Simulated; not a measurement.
The system is PbI2.

```
Pb I
1.0
     4.55500    0.00000    0.00000
    -2.27750    3.94475    0.00000
     0.00000    0.00000    6.97700
Pb I
1 2
Direct
  0.00000 0.00000 0.00000
  0.66667 0.33333 0.73500
  0.33333 0.66667 0.26500
```

| Quantity | Value |
| --- | --- |
| Program | unnamed code |
| Task | single point |
| Functional | PBE |
| Potentials or basis | built-in PAW |
| Cutoff | 420 eV (not typed: the program's choice for these potentials) |
| k mesh | 7 × 7 × 4 |
| Occupations | fermi-dirac, width 0.05 eV |
| Spin | no spin polarisation |

On this cell: pressure 1.8 GPa; largest force 0.172 eV/Å; band gap on the k mesh 2.22 eV, direct.

The same run follows on a disturbed copy (atoms moved at random, drawn with an rms of 0.05 Å):

```
Pb I
1.0
     4.55500    0.00000    0.00000
    -2.27750    3.94475    0.00000
     0.00000    0.00000    6.97700
Pb I
1 2
Direct
  0.01383 0.01044 0.99698
  0.66187 0.32665 0.73518
  0.33792 0.67760 0.26247
```

Q: What changes?

A: The energy moves by +3.6 meV/atom; pressure 2.0 GPa; largest force 0.301 eV/Å; band gap on the k mesh 2.22 eV, direct.

Forces in eV/Å, atoms in the order of the input:
```
Pb  -0.093 -0.061  0.083
I    0.057  0.134 -0.263
I    0.036 -0.073  0.181
```

Stress tensor (GPa, compression positive):
```
 2.22  0.03 -0.05
 0.03  1.69 -0.43
-0.05 -0.43  2.07
```

Caveats: odd divisions of the mesh miss points on the zone boundary, where band edges often lie, so the gap on the mesh can be too wide; spin-orbit coupling is left out, which as a rule narrows the gap of such compounds by several tenths of an eV; this functional lacks dispersion, which binds the layers, so the pressure and a relaxed spacing across them are unreliable (some runs).

A k mesh can miss the band edges.

Run times: of two timed runs behind this (PBE single point; inputs of 3 atoms), the shorter needed 2.6 s of wall time and the longer 7.4 s, on 2 threads of Intel Xeon 6975P-C (Granite Rapids). Launch command: `dft run input.yaml --threads 2 --pin off --max-ram 5120MiB --backend cpu --events-out ev --progress --plain --runs-dir out`. The hosts were shared, so the times are rough. The program was a development build.
